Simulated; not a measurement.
# Computed properties of LuN

```
Lu N
1.0
     0.00000    2.36198    2.36198
     2.36198    0.00000    2.36198
     2.36198    2.36198    0.00000
Lu N
1 1
Cartesian
  0.0000 0.0000 0.0000
  2.3620 2.3620 2.3620
```

Atom numbers follow the list: Lu1, N2.

The cell is the one relaxed in the Materials Project (mp-1102), not relaxed further here; entries there can be hypothetical.

Spin–orbit coupling is left out, though it moves levels of the heavy atoms by tenths of an eV or more.

All numbers are computed: DFT, PBEsol, all-electron LAPW, scalar-relativistic; DFT, PBEsol, PAW with the program's default frozen-core files, scalar-relativistic.

For LAPW: a Γ-centred 12×12×12 k mesh, Fermi–Dirac smearing of 0.05 eV, basis error target 0.5 meV/atom, no spin polarisation. PAW takes a cutoff of 420 eV at this cell (files made with PBE, cores remade for this functional). The runs share mesh, smearing and spin set-up. Values come from LAPW unless marked.

```yaml
Density_of_states_at_the_Fermi_level_0.2_eV_bin: 0.04 states/eV per cell
Pressure_at_this_cell: -25.4 kbar
Bader_charges_from_the_PAW_run: Lu1 +1.83, N2 -1.83 e
Volume_per_atom: 13.18 Å³
```

(1) Predict this quantity. Löwdin charges (with 0.04 e of the cell spilling out of the atomic basis, so their sizes and signs hang on that basis).

(2) Give the computed value. Band gap.

## Answers

(1) Lu1 0.67, N2 -0.63 e.

(2) None at this level of theory (metallic, semimetallic, or a small gap that the functional closes).

Timing: of two timed runs behind this (inputs of 2 atoms), the shorter took 14 s of wall time and the longer 29 s, on one thread of Arm Neoverse V1. Launch command: `dft run input.yaml --threads 1 --pin off --max-ram 2048MiB --backend cpu --events-out ev --progress --plain --runs-dir out`. The hosts were shared, so the times are rough. The program was a development build.
